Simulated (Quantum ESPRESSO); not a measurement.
Runs of Quantum ESPRESSO 7.5 on AgAu. The structure is hexagonal, space group P-6m2 (No. 187). Conventional cell: a = 2.935 Å, b = 2.935 Å, c = 4.697 Å, α = 90.00°, β = 90.00°, γ = 120.00°. Around Au (site symmetry -6m2) lie 6 Ag at 2.90 Å and 6 Au at 2.94 Å. Ag (site symmetry -6m2) is surrounded by 6 Au at 2.90 Å and 6 Ag at 2.94 Å. The cell comes from a database or a generator and needn't be the stable form of this composition.

```csv
task,level,potentials or basis,cutoff (eV),smearing,ASE optimiser,dispersion computed by,form of the LDA correlation,gap on the mesh (eV),pressure (GPa),relaxed volume (Å³/atom)
relaxation of cell and atoms,PBEsol+D4,GBRV 1.5 PBEsol,762,fermi-dirac 0.05 eV,BFGS,dftd4 4.3.1 through ASE,-,none,-0.1,16.44
phonons,LDA,JTH 2.0 LDA,707,cold 0.272 eV,-,-,PW92,none,0.0,-
relaxation of cell and atoms,PBEsol,GBRV 1.5 PBEsol,762,fermi-dirac 0.05 eV,BFGS,-,-,none,-0.1,(a)
phonons,PBEsol,PseudoDojo 0.4.1 SR PBEsol standard,1116,methfessel-paxton 0.272 eV,-,-,-,none,-0.1,-
relaxation of cell and atoms,PBEsol+D3(BJ),GBRV 1.5 PBEsol,762,fermi-dirac 0.05 eV,BFGS,-,-,none,-0.1,16.34
```

Alike in all rows: no spin polarisation; cell relaxed; k mesh 10 × 10 × 6.

Task: Estimate the missing entries.

Result: (a) 16.83.

Caveats: pairwise dispersion overbinds metals, which lowers pressure and volume (some runs); the mesh is thin for the phonons of a metal (some runs).

A k mesh can miss the band edges, and the runs leave out spin-orbit coupling on Ag, Au.

A gap of «none» marks a metal or a gap under the smearing width.

Not every run made on this cell is shown here.

Wall times: PBEsol+D3(BJ) cell relaxation (2 atoms), 1.9 min on 2 MPI ranks; PBEsol cell relaxation (2 atoms), 2.1 min on 2 MPI ranks; PBEsol+D4 cell relaxation (2 atoms), 2.1 min on 2 MPI ranks; LDA phonon run, 12 min on one thread; PBEsol phonon run, 17 min on one thread. They ran on various Arm Neoverse and Intel Xeon processors. This isn't a like-for-like benchmark. The hosts were shared, so the times are rough.
